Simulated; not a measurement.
**EuZn: strain and displacement**

```xyz
2
Lattice="3.7412 0.0000 0.0000 0.0000 3.7412 0.0000 0.0000 0.0000 3.7412" Properties=species:S:1:pos:R:3 pbc="T T T"
Eu    0.0000    0.0000    0.0000
Zn    1.8706    1.8706    1.8706
```

Atom numbers follow the list: Eu1, Zn2.

The cell is the one relaxed in the Materials Project (mp-1261), not relaxed further here; entries there can be hypothetical.

Semilocal functionals without a Hubbard term describe localised f shells poorly; where the shell is localised, the real material differs.

The magnetic state is the one reached from the start moments; no search over orders was made, so it needn't be the ground state.

Spin–orbit coupling is left out, though it moves levels of the heavy atoms by tenths of an eV or more.

Theory: DFT, PBE, all-electron LAPW, scalar-relativistic.

The runs use a Γ-centred 10×10×10 k mesh, Fermi–Dirac smearing of 0.03 eV, basis error target 0.5 meV/atom, spin-polarised from start moments Eu1 7 μB.

The unchanged cell is at 0.22 GPa, so energy changes include a term −P ΔV where the volume moves.

In a metal, stresses and small energies carry noise from the k mesh.

x, y and z are the Cartesian axes of the cell as listed; fractional coordinates follow a strain, and an engineering shear is twice the off-diagonal strain component.

With x and y strained by -1.5 %, z held: energy change +4 meV/atom; stress change (xx, yy, zz, yz, xz, xy) 1.27, 1.27, 0.80, 0.00, 0.00, 0.00 GPa, compression positive; moment 6.99 → 6.98 μB.

(1) With this change (z strained by +4 % at fixed volume), what becomes of the energy and stress and moment?

(2) With this change (atom 1 (Eu) moved by (0.0289, 0.0289, 0.0289) Å), what becomes of the energy and stress and forces and moment?

(3) What force constant does this one finite step give for Eu1 along its displacement (all its periodic images move with it)?

## Answers

(1) Energy change +6 meV/atom; stress change (xx, yy, zz, yz, xz, xy) 0.61, 0.61, -1.34, 0.00, 0.00, 0.00 GPa, compression positive; moment 6.99 → 7.00 μB.

(2) Energy change +1 meV/atom; stress change (xx, yy, zz, yz, xz, xy) 0.02, 0.02, 0.02, 0.02, 0.02, 0.02 GPa, compression positive; change of the force on Eu1 (-0.068, -0.068, -0.068) eV/Å; moment 6.99 → 6.99 μB.

(3) k = −ΔF·u/|u|² = 2.36 eV/Å², so the force pulls the atom back.

Run times: 4 timed runs behind this (inputs of 2 atoms) needed 38 s to 4.7 min of wall time each, on one thread (processor not recorded). The program was a development build.
